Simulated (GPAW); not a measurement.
Runs of GPAW 26.7.0 on TiSe2. It takes space group P-3m1 (No. 164, trigonal). Conventional cell: a = 3.536 Å, b = 3.536 Å, c = 6.004 Å, α = 90.00°, β = 90.00°, γ = 120.00°. Se (site symmetry 3m) has 3 Ti at 2.55 Å as nearest neighbours. Ti (site symmetry -3m) is surrounded by 6 Se at 2.55 Å. 

```csv
task,level,potentials or basis,k mesh,cutoff (eV),smearing,fermi k mesh,mesh quality,gap on the mesh (eV),pressure (GPa),largest force (eV/Å)
electron localisation function,AM05,"PAW data sets generated in the run's folder for this functional, pw",5 × 5 × 3,510,fermi-dirac 0.01 eV,-,coarse,none,(a),0.08
single point,PBE,"GPAW PAW data sets (gpaw-data 1.2.1), pw",9 × 9 × 5,600,gaussian 0.02 eV,-,not flagged,none,1.4,0.10
single point,PBE,"GPAW PAW data sets (gpaw-data 1.2.1), pw",9 × 9 × 5,600,gaussian 0.028 eV,-,not flagged,none,1.4,0.10
Fermi surface,AM05+D4,"PAW data sets generated in the run's folder for this functional, pw",5 × 5 × 3,510,fermi-dirac 0.01 eV,8 × 8 × 6,coarse,none,-3.5,0.08
```

Alike in all rows: no spin polarisation; cell as given.

Question: Estimate the missing entries.

Answer: (a) -2.1.

Caveats: some runs use coarse meshes; this functional lacks dispersion, which binds the layers, so the pressure and a relaxed spacing across them are unreliable (some runs); the cutoff is short for stress and forces, so pressures can be off by a GPa or more (some runs).

A k mesh can miss the band edges, and the runs leave out spin-orbit coupling on Se.

A gap of «none» marks a metal or a gap under the smearing width.

Cost: 4 timed runs behind this took 27 to 58 s of wall time each, on one thread of Arm Neoverse V2 or Intel Xeon at 2.5 GHz (Skylake/Cascade Lake). The hosts were shared with other jobs.
